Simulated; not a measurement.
Point defect: Ti on a Ga site in GaP

Method: DFT r2SCAN, scalar-relativistic, plane waves, PAW. Settings: 500 eV cutoff, 2×2×2 k-mesh, shifted by half a step, Gaussian smearing of 0.01 eV, collinear spin.

Host crystal, relaxed:

```
Ga P
1.0
     0.00000    2.72581    2.72581
     2.72581    0.00000    2.72581
     2.72581    2.72581    0.00000
Ga P
1 1
Direct
  0.00000 0.00000 0.00000
  0.75000 0.75000 0.75000
```

Supercell of 32 atoms, rows in host cell vectors: 1 -3 1; -3 1 1; 1 1 -3. Atoms relax at the host's cell from a start displaced at random by 0.06 Å near the defect, so other minima may exist. The cell is small, so energies carry finite-size errors of tenths of an eV. The host's Kohn–Sham gap is 1.84 eV. Atoms are taken from and returned to the elements' standard states. Charged cells are corrected for image charges with the computed static dielectric tensor (mean 11.4) and aligned with the host's potential at far atoms (alignment terms reach 0.07 eV; the program doubts the alignment in some charges, where it is up to 0.07 eV). No band-filling term is added, and the Fermi level counts from the host's valence band top.

With moments and this functional the run may sit in a state above the lowest one. Starting moments were lost in some runs.

Defect: Ti on a Ga site set at (0.000, 0.000, 0.000) of the host cell. Before relaxation its nearest neighbours are 4 P at 2.36 Å.

| charge | E_f at the valence band top (eV) | over the neutral state (eV) | moment (μB) | largest move (Å) | atoms near the site |
| --- | --- | --- | --- | --- | --- |
| +1 | -0.05 | -0.51 | 0.00 | 0.04 | 4 P at 2.39 Å |
| 0 | 0.46 | 0.00 | 1.00 | 0.06 | 4 P at 2.42 Å |
| -1 | 1.76 | 1.31 | 2.00 | 0.07 | 4 P at 2.43 Å |

Among the charges computed the stable one is +1 at the valence band top, changing to 0 at 0.51 eV, changing to -1 at 1.31 eV.

Cost: 4 runs of about 2.7 core-hours in all, on Intel Xeon Processor @ 2.50GHz (Skylake/Cascade Lake) (shared hosts).